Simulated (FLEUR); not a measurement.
# Zn: equation of state with LDA

Zn:

```
Zn
1.0
     2.26817   -1.30849    0.00000
     2.26817    1.30849    0.00000
    -1.59172    0.00000    7.30041
Zn
3
Direct
  0.77802 0.77802 0.33450
  0.22198 0.22198 0.66550
  0.00000 0.00000 0.00000
```

This isn't the form of Zn at room conditions, which is hcp.

| Quantity | Value |
| --- | --- |
| Program | FLEUR MaX-R8.1 (later development tree) |
| Task | equation of state |
| Functional | LDA |
| Potentials or basis | all-electron |
| Basis | FLAPW |
| Kmax | 4.41 1/bohr |
| k mesh | 12 × 12 × 4 |
| Occupations | fermi-dirac, width 0.05 eV |
| Spin | no spin polarisation |

```yaml
Equilibrium_volume: "13.60 Å³/atom (rough: see the caveat)"
Bulk_modulus_at_fixed_shape_and_positions: 103 GPa (rough)
```

Energy against volume, from the lowest point:
| volume (Å³/atom) | energy (meV/atom) |
| --- | --- |
| 13.578 | 0.00 |
| 13.867 | 1.59 |
| 14.444 | 14.78 |
| 15.022 | 38.64 |
| 15.311 | 53.73 |

Caveat: the minimum lies near or beyond the end of the volumes run; the cell was scaled at fixed shape and fractional positions, which overstates the stiffness of a crystal with free parameters, most of all of layers and chains.
